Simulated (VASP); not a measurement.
Al2O3:

```xyz
5
Lattice="1.5008 0.8665 5.7667 -1.5008 0.8665 5.7667 0.0000 -1.7330 5.7667" Properties=species:S:1:pos:R:3 pbc="T T T"
Al    0.0000    0.0000    5.3066
Al    0.0000    0.0000   13.9623
O     0.0000    0.0000    3.3475
O     0.0000    0.0000    7.2293
O     0.0000    0.0000   16.8128
```

Measurements of this composition are mostly on another form, of space group No. 167.

| Item | Value |
| --- | --- |
| Program | VASP 6.6.1 |
| Task | relaxation of cell and atoms |
| Functional | PBE |
| Potentials or basis | VASP PAW PBE potentials, release 64 (Al, O) |
| Cutoff | 600 eV |
| k mesh | 7 × 7 × 7 |
| Occupations | fermi-dirac, width 0.05 eV |
| Spin | no spin polarisation |

At the start: pressure 7.4 GPa; volume 9.00 Å³/atom.

Task: How do energy, volume and symmetry change on relaxing?

Result: Over 9 steps the energy falls by 6.5 meV/atom and the volume is 9.29 Å³/atom (+3.3 %); space group R3m (No. 160, to 0.05 Å).

The path:
```
step  energy change (eV)  largest force (eV/Å)  pressure (GPa)  volume (Å³)
   1              0.0000                0.0762            7.38        45.00
   2             -0.0084                0.1702           -5.64        47.75
   3             -0.0324                0.0630            0.07        46.44
   4             -0.0324                0.0656           -0.09        46.47
   5             -0.0327                0.0152           -0.15        46.51
   6             -0.0327                0.0130           -0.15        46.50
   7             -0.0327                0.0080            0.08        46.45
   8             -0.0327                0.0080            0.02        46.46
   9             -0.0327                0.0024            0.01        46.47
```

Final structure:
```
Al O
1.0
     1.51683    0.87574    5.83026
    -1.51683    0.87574    5.83026
     0.00000   -1.75149    5.83026
Al O
2 3
Direct
  0.30677 0.30677 0.30677
  0.80704 0.80704 0.80704
  0.19348 0.19348 0.19348
  0.41788 0.41788 0.41788
  0.97182 0.97182 0.97182
```

Time and hardware: the PBE cell relaxation behind this (5 atoms in its input) needed 3.5 min on one MPI rank of Intel Xeon 6975P-C (Granite Rapids). Command: `mpirun -np 1 vasp_std > vasp.out`. The host was shared with other jobs.
